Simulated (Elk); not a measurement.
KBr: equation of state with PBE

Crystal: KBr.

```
Br K
1.0
     0.00000    3.30000    3.30000
     3.30000    0.00000    3.30000
     3.30000    3.30000    0.00000
Br K
1 1
Direct
  0.50000 0.50000 0.50000
  0.00000 0.00000 0.00000
```

```yaml
Program: Elk 11.2.3 (patched build)
Task: equation of state
Functional: PBE
Potentials_or_basis: APW+lo converged
rgkmax: 10
k_mesh: 7 × 7 × 7
Occupations: fermi-dirac, width 0.05 eV
Spin: no spin polarisation
```

| Quantity | Value |
| --- | --- |
| Equilibrium volume | 37.68 Å³/atom |
| Bulk modulus | 13.4 GPa |
| Pressure derivative of the bulk modulus | 4.8 |

Energy against volume, from the lowest point:
```csv
volume (Å³/atom),energy (meV/atom)
33.781,20.85
34.500,13.29
35.218,7.60
35.937,3.62
36.656,1.13
37.374,0.00
38.093,0.07
```

All runs of the series together: 3.8 min on 4 threads of Arm Neoverse V1 (shared host).

PBE usually gives volumes a little too large and moduli too small. Zero-point motion and thermal expansion aren't in these numbers.
